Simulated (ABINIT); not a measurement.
# SnPbSe2 (R-3m) in ABINIT: reference runs

Reference runs on SnPbSe2: the cell as given and a disturbed copy.

Everything below comes from runs of ABINIT 10.8.3 (patched build). Logs are shortened: lines on timing, memory, paths and dates and some standing lists are left out, and cuts for length are marked. The log counts tension as positive stress, the text compression.

### 1 The structure

The structure is trigonal, space group R-3m (No. 166). The conventional cell has a = 4.315 Å, b = 4.315 Å, c = 21.134 Å, α = 90.00°, β = 90.00°, γ = 120.00°. Pb (site symmetry -3m) has 6 Se at 3.08 Å as nearest neighbours. Around Sn (site symmetry -3m) lie 6 Se at 3.02 Å. Se (site symmetry 3m) is surrounded by 3 Sn at 3.02 Å and 3 Pb at 3.08 Å.

The cell comes from a database or a generator and needn't be the stable form of this composition.

### 2 Single point, PBE

Input file run.abi:

```
# Pseudopotentials
pp_dirpath "./"
pseudos "Pb.GGA_PBE-JTH.xml, Sn.GGA_PBE-JTH.xml, Se.GGA_PBE-JTH.xml"

# Structure
acell 3*1.0
rprim
     4.0767282815     2.3537001708    13.3125885901
    -4.0767282815     2.3537001708    13.3125885901
     0.0000000000    -4.7074003415    13.3125885901
ntypat 3
znucl 82 50 34
natom 4
typat 1 2 3 3
xred
     0.0000000000     0.0000000000     0.0000000000
     0.5000000000     0.5000000000     0.5000000000
     0.2474402000     0.2474402000     0.2474402000
     0.7525598000     0.7525598000     0.7525598000

# Plane-wave basis
ecut 22.0
pawecutdg 44.0

# k points
kptopt 1
ngkpt 7 7 7
nshiftk 1
shiftk 0.0 0.0 0.0

# Exchange and correlation
ixc 11

# Bands and occupations
nband 24
occopt 3
tsmear 0.00183747

# SCF cycle
nstep 100
tolvrs 1.0e-9

# Output
iomode 3
prtwf 0
prtden 0
prteig 0
prtebands 0
enunit 1
```

Potentials or basis: JTH PAW PBE v2.0.

On the command line:

```console
$ abinit run.abi > log 2>&1
```

run.abo:

```text
.Version 10.8.3 of ABINIT
 Symmetries : space group R-3 m (#166); Bravais hR (rhombohedral)
================================================================================
 Values of the parameters that define the memory need of the present run
     intxc =       0    ionmov =       0      iscf =      17    lmnmax =      18
     lnmax =       6     mgfft =      60  mpssoang =       3    mqgrid =    3001
     natom =       4  nloc_mem =       2    nspden =       1   nspinor =       1
    nsppol =       1      nsym =      12    n1xccc =       1    ntypat =       3
    occopt =       3   xclevel =       2
       mpw =        3804          nfft =      216000          nkpt =          44
 PAW method is used; the additional fine FFT grid is defined by:
   mgfftf=        90    nfftf =    729000
================================================================================
================================================================================

--------------------------------------------------------------------------------
------------- Echo of variables that govern the present computation ------------
--------------------------------------------------------------------------------
 -outvars: echo values of preprocessed input variables --------
            acell      1.0000000000E+00  1.0000000000E+00  1.0000000000E+00 Bohr
              amu      2.07200000E+02  1.18710000E+02  7.89600000E+01
             ecut      2.20000000E+01 Hartree
           enunit           1
              ixc          11
         kptrlatt        7    0    0      0    7    0      0    0    7
          kptrlen      5.70741959E+01
            natom           4
            nband          24
            ngfft          60      60      60
          ngfftdg          90      90      90
             nkpt          44
            nstep         100
             nsym          12
           ntypat           3
           occopt           3
        pawecutdg      4.40000000E+01 Hartree
         pawxcdev           0
           prtden           0
        prtebands           0
           prteig           0
            prtwf           0
            rprim      4.0767282815E+00  2.3537001708E+00  1.3312588590E+01
                      -4.0767282815E+00  2.3537001708E+00  1.3312588590E+01
                       0.0000000000E+00 -4.7074003415E+00  1.3312588590E+01
          spgroup         166
           tolvrs      1.00000000E-09
           tsmear      1.83747000E-03 Hartree
            typat      1  2  3  3
           useylm           1
           xangst      0.0000000000E+00  0.0000000000E+00  0.0000000000E+00
                       4.5078227788E-18  2.6459097718E-11  1.0567077743E+01
                       2.7317222512E-17  1.3093988961E-11  5.2294396602E+00
                      -1.6047665565E-17  3.9824254836E-11  1.5904715825E+01
            xcart      0.0000000000E+00  0.0000000000E+00  0.0000000000E+00
                       8.5185504761E-18  5.0000448226E-11  1.9968882885E+01
                       5.1622069067E-17  2.4744053032E-11  9.8822087498E+00
                      -3.0325692877E-17  7.5256934809E-11  3.0055557021E+01
             xred      0.0000000000E+00  0.0000000000E+00  0.0000000000E+00
[... 172 lines left out ...]
    2     -0.00000000000000     0.00000000000000     0.00000000000000
    3      0.00000000000000     0.00000000000000    -0.01987679155231
    4     -0.00000000000000    -0.00000000000000     0.01987679155231
 frms,max,avg= 8.1146662E-03 1.9876792E-02   0.000E+00  0.000E+00  0.000E+00 e/A
 length scales=  1.000000000000  1.000000000000  1.000000000000 bohr
              =  0.529177210544  0.529177210544  0.529177210544 angstroms
 Fermi (or HOMO) energy (eV) =   3.80030   Average Vxc (eV)=  -9.42100
 Eigenvalues (   eV  ) for nkpt=  44  k points:
 kpt#   1, nband= 24, wtk=  0.00292, kpt=  0.0000  0.0000  0.0000 (reduced coord)
 -17.87930  -17.87839  -17.87839  -17.87264  -17.87264  -13.35031  -13.35031  -13.33736
 -13.32249  -13.32249  -10.01656   -9.05065   -4.89504   -1.98948    1.61454    1.61454
   1.62193    1.93712    1.93712    3.75876    3.84300    5.08271    5.08271    8.08920
 prteigrs : prtvol=0 or 1, do not print more k-points.

--- !EnergyTerms
iteration_state     : {dtset: 1, }
comment             : Components of total free energy in Hartree
kinetic             :  2.34751163569969E+01
hartree             :  4.91008383779815E+01
xc                  : -2.19966897339607E+01
Ewald energy        : -1.08109751761301E+02
psp_core            :  5.82725059409714E+00
local_psp           : -1.43289029928249E+02
PAW spherical_terms :  4.48449429629476E+01
internal            : -1.50147323131488E+02
'-kT*entropy'       : -1.69232105917787E-05
total_energy        : -1.50147340054698E+02
total_energy_eV     : -4.08571726403504E+03
...

--- !EnergyTermsDC
iteration_state     : {dtset: 1, }
comment             : '"Double-counting" decomposition of free energy'
band_energy         : -1.28721388631154E+01
Ewald energy        : -1.08109751761301E+02
psp_core            :  5.82725059409714E+00
xc_dc               : -5.67076956687453E+01
PAW spherical_terms :  2.17150108911160E+01
internal            : -1.50147324807949E+02
'-kT*entropy'       : -1.69232105917787E-05
total_energy_dc     : -1.50147341731160E+02
total_energy_dc_eV  : -4.08571730965388E+03
...

--- !EnergyTermsWithPAWCore
iteration_state     : {dtset: 1, }
comment             : 'Components of total free energy, including PAW core contributions'
Total energy        : -3.19196330230529E+04
Total energy DC     : -3.19196330247293E+04
Total energy (eV)   : -8.68577463020261E+05
Total energy DC (eV): -8.68577463065880E+05
...

 Cartesian components of stress tensor (hartree/bohr^3)
  sigma(1 1)= -3.08629375E-05  sigma(3 2)= -1.89602123E-14
  sigma(2 2)= -3.08629377E-05  sigma(3 1)=  0.00000000E+00
  sigma(3 3)= -3.28213213E-05  sigma(2 1)=  0.00000000E+00

-Cartesian components of stress tensor (GPa)         [Pressure=  9.2722E-01 GPa]
- sigma(1 1)= -9.08018970E-01  sigma(3 2)= -5.57828704E-10
- sigma(2 2)= -9.08018976E-01  sigma(3 1)=  0.00000000E+00
- sigma(3 3)= -9.65636613E-01  sigma(2 1)=  0.00000000E+00

== END DATASET(S) ==============================================================
================================================================================

 -outvars: echo values of variables after computation  --------
            acell      1.0000000000E+00  1.0000000000E+00  1.0000000000E+00 Bohr
           etotal     -1.5014734173E+02
            fcart     -2.7105054312E-20  2.7105054312E-20  1.3552527156E-20
                      -2.7105054312E-20  2.7105054312E-20  1.3552527156E-20
                       1.0010806254E-19  9.4450009442E-20 -3.8654205314E-04
                      -4.5897953915E-20 -1.4866011807E-19  3.8654205314E-04
            rprim      4.0767282815E+00  2.3537001708E+00  1.3312588590E+01
                      -4.0767282815E+00  2.3537001708E+00  1.3312588590E+01
                       0.0000000000E+00 -4.7074003415E+00  1.3312588590E+01
           strten     -3.0862937498E-05 -3.0862937689E-05 -3.2821321349E-05
                      -1.8960212271E-14  0.0000000000E+00  0.0000000000E+00
           xangst      0.0000000000E+00  0.0000000000E+00  0.0000000000E+00
                       4.5078227788E-18  2.6459097718E-11  1.0567077743E+01
                       2.7317222512E-17  1.3093988961E-11  5.2294396602E+00
                      -1.6047665565E-17  3.9824254836E-11  1.5904715825E+01
             xred      0.0000000000E+00  0.0000000000E+00  0.0000000000E+00
                       5.0000000000E-01  5.0000000000E-01  5.0000000000E-01
                       2.4744020000E-01  2.4744020000E-01  2.4744020000E-01
                       7.5255980000E-01  7.5255980000E-01  7.5255980000E-01
 Calculation completed.
```

Run time: 5.3 min. Hardware: 1 thread of Arm Neoverse V2, shared host; peak memory 0.45 GiB.

What came out:

| Property | Result |
| --- | --- |
| Free energy | -4085.7173 eV |
| Pressure | 0.9 GPa |
| Largest force | 0.020 eV/Å |
| Band gap on the k mesh | 0.08 eV, direct |
| Valence electrons inside the program's atomic spheres | Pb 11.32; Sn 11.75; Se 3.91 |

Forces on the atoms (eV/Å):
```
Pb   0.000  0.000  0.000
Sn   0.000  0.000  0.000
Se   0.000  0.000 -0.020
Se   0.000  0.000  0.020
```

Caveat: spin-orbit coupling is left out, which as a rule narrows the gap of such compounds by several tenths of an eV; an odd mesh through Γ misses points on the zone boundary, where band edges often lie.

### 3 Single point, PBE (atoms moved at random, drawn with an rms of 0.05 Å)

Input file run.abi:

```
# Pseudopotentials
pp_dirpath "./"
pseudos "Pb.GGA_PBE-JTH.xml, Sn.GGA_PBE-JTH.xml, Se.GGA_PBE-JTH.xml"

# Structure
acell 7.4721739662 7.4721739662 7.4721739662 Angstrom
rprim
     0.2887127242     0.1666883691     0.9427936946
    -0.2887127242     0.1666883691     0.9427936946
     0.0000000000    -0.3333767381     0.9427936946
ntypat 3
znucl 82 50 34
natom 4
typat 1 2 3 3
xcart
    -0.0468136639     0.0104873162    -0.0220711031
     0.0270850484     0.0348385656    10.5716356829
    -0.0205376074     0.0020501333     5.2696255560
    -0.0121240918     0.0055126915    15.8980909830 Angstrom
chkprim 0
chksymtnons 0
tolsym 1.0e-6

# Plane-wave basis
ecut 22.0
pawecutdg 44.0

# k points
kptopt 1
ngkpt 7 7 7
nshiftk 1
shiftk 0.0 0.0 0.0

# Exchange and correlation
ixc 11

# Bands and occupations
nband 24
occopt 3
tsmear 0.00183747

# SCF cycle
nstep 100
tolvrs 1.0e-9

# Output
iomode 3
prtwf 0
prteig 0
prtebands 0
prtden 1
prtvha 1
prtvclmb 1
prtpot 1
```

Potentials or basis: JTH PAW PBE v2.0.

On the command line:

```console
$ abinit run.abi > log 2>&1
```

Run time: 21 min. Hardware: 1 thread of Arm Neoverse V2, shared host; peak memory 0.77 GiB.

Results (log left out):

- Free energy: -4085.7089 eV
- Pressure: 1.0 GPa
- Largest force: 0.155 eV/Å
- Band gap on the k mesh: 0.14 eV, direct
- Valence electrons inside the program's atomic spheres: Pb 11.32; Sn 11.75; Se 3.91, 3.90

Forces on the atoms (eV/Å):
```
Pb   0.087  0.019  0.099
Sn  -0.066 -0.018 -0.098
Se   0.004  0.007 -0.154
Se  -0.025 -0.007  0.153
```

Levels at points of the mesh, in eV from the valence-band top:
| k point | band 16 | band 17 | band 18 | band 19 | band 20 | band 21 | band 22 | band 23 | band 24 |
| --- | --- | --- | --- | --- | --- | --- | --- | --- | --- |
| (0.00, 0.00, 0.00) | -2.11 | -2.11 | -1.79 | -1.76 | 0.00 | 0.14 | 1.35 | 1.35 | 4.36 |

Caveat: spin-orbit coupling is left out, which as a rule narrows the gap of such compounds by several tenths of an eV; an odd mesh through Γ misses points on the zone boundary, where band edges often lie.
